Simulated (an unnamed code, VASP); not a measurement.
## ZnO (zincite): VASP and the unnamed code over several settings

```xyz
4
Lattice="3.3130 0.0000 0.0000 -1.6565 2.8692 0.0000 0.0000 0.0000 5.3078" Properties=species:S:1:pos:R:3 pbc="T T T"
Zn    1.6565    0.9564    0.0000
Zn    0.0000    1.9128    2.6539
O     0.0000    1.9128    4.6656
O     1.6565    0.9564    2.0117
```

Change from the starting cell: volume scaled by 1.06.

Single points on this cell with VASP 6.6.1 and the unnamed code. Each row is one pair of runs. Alike in all rows: spin: off; k mesh: 9 × 9 × 5; smearing: fermi-dirac, width 0.05 eV; VASP's potentials, cutoff: VASP PAW PBE potentials, release 64 (Zn, O), 520 eV.

```csv
level,"unnamed code's potentials, cutoff","gap on the k mesh at the Fermi level (eV), VASP","gap on the k mesh at the Fermi level (eV), the unnamed code","least direct gap on the mesh (eV), VASP","least direct gap on the mesh (eV), the unnamed code","pressure (GPa), VASP","pressure (GPa), the unnamed code"
PBE,"unnamed-code PAW earlier set, 930 eV",0.70,?,0.70,?,-2.0,?
PBE,"PseudoDojo stringent (PBE files), 1252 eV",0.70,0.77,0.70,0.77,-2.0,-3.2
PBE,"unnamed-code PAW, 420 eV",0.70,0.72,0.70,0.72,-2.0,-2.8
r2SCAN,"unnamed-code PAW, 500 eV",1.14,1.14,1.14,1.14,-7.8,-8.5
```

Fill in what the unnamed code gave in row 1.

gap on the k mesh at the Fermi level (eV): 0.73; least direct gap on the mesh (eV): 0.73; pressure (GPa): -2.9.

Caveats: the PAW data sets were made with another functional, which shifts forces and pressure a little (VASP); odd divisions of the mesh miss points on the zone boundary, where band edges often lie, so the gap on the mesh can be too wide (unnamed code); the pressure holds a Pulay correction of +0.7 GPa for the finite cutoff (unnamed code); the PAW data sets come from PBE, with cores solved anew for the run's functional, which leaves a small shift of forces and pressure (unnamed code).

Wall times: PBE single point in the unnamed code (3 runs), 2.3 to 16 s each on 1 to 2 threads; r2SCAN single point in the unnamed code, 7.8 s on one thread. They ran on various Intel Xeon processors. Each time covers all that its run computed. The hosts were shared, so the times are rough. The unnamed code was a development build.
